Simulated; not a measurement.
CrWN2:

```xyz
4
Lattice="1.4285 0.8247 5.3295 -1.4285 0.8247 5.3295 0.0000 -1.6494 5.3295" Properties=species:S:1:pos:R:3 pbc="T T T"
W     0.0000    0.0000    0.0258
Cr    0.0000    0.0000    2.6846
N     0.0000    0.0000   12.0336
N     0.0000    0.0000    9.3222
```

The cell comes from a database or a generator and needn't be the stable form of this composition.

Base run:

- Program: an electronic-structure code
- Functional: LDA
- Potentials or basis: built-in PAW
- Cutoff: 420 eV (not typed: the program's choice for these potentials)
- k mesh: 11 × 11 × 11
- Occupations: fermi-dirac, width 0.05 eV
- Spin: collinear spin, ferromagnetic start
- Starting moments: [0.0, 3.0, 0.0, 0.0] μB
- Hubbard terms: Cr d U = 4 eV, W d U = 4 eV

Its results: band gap on the k mesh none (metal or under the smearing width); pressure 5.0 GPa; net moment 3.74 μB per cell; site moments W +0.16; Cr +2.94; N -0.05, -0.02 μB; largest force 1.321 eV/Å.

The run is repeated on the same cell with these changes: hubbard terms from Cr d U = 4 eV, W d U = 4 eV to Cr d U = 5 eV, W d U = 5 eV. What comes out?

Band gap on the k mesh none (metal or under the smearing width); pressure 8.0 GPa; net moment 3.91 μB per cell; site moments W +0.19; Cr +3.05; N -0.07, -0.04 μB; largest force 1.717 eV/Å.

Caveats: the magnetic or orbital state may not be the lowest; spin-orbit coupling is left out, which moves the levels of the heavy elements; a cell with one magnetic atom can't hold antiferromagnetic order, which such compounds often take; the PAW data sets come from PBE, with cores solved anew for the run's functional, which leaves a small shift of forces and pressure; forces of over 1 eV/Å show positions far from the minimum, so gaps and moduli don't describe the material at rest.

Timing: of two timed runs behind this (LDA+U band structure; inputs of 4 atoms), the shorter took 5.3 min of wall time and the longer 5.4 min, on 2 threads of Intel Xeon Platinum 8488C (Sapphire Rapids). Launch command: `dft run input.yaml --threads 2 --pin off --max-ram 5632MiB --backend cpu --events-out ev --progress --plain --runs-dir out`. The hosts were shared, and the program was a development build.
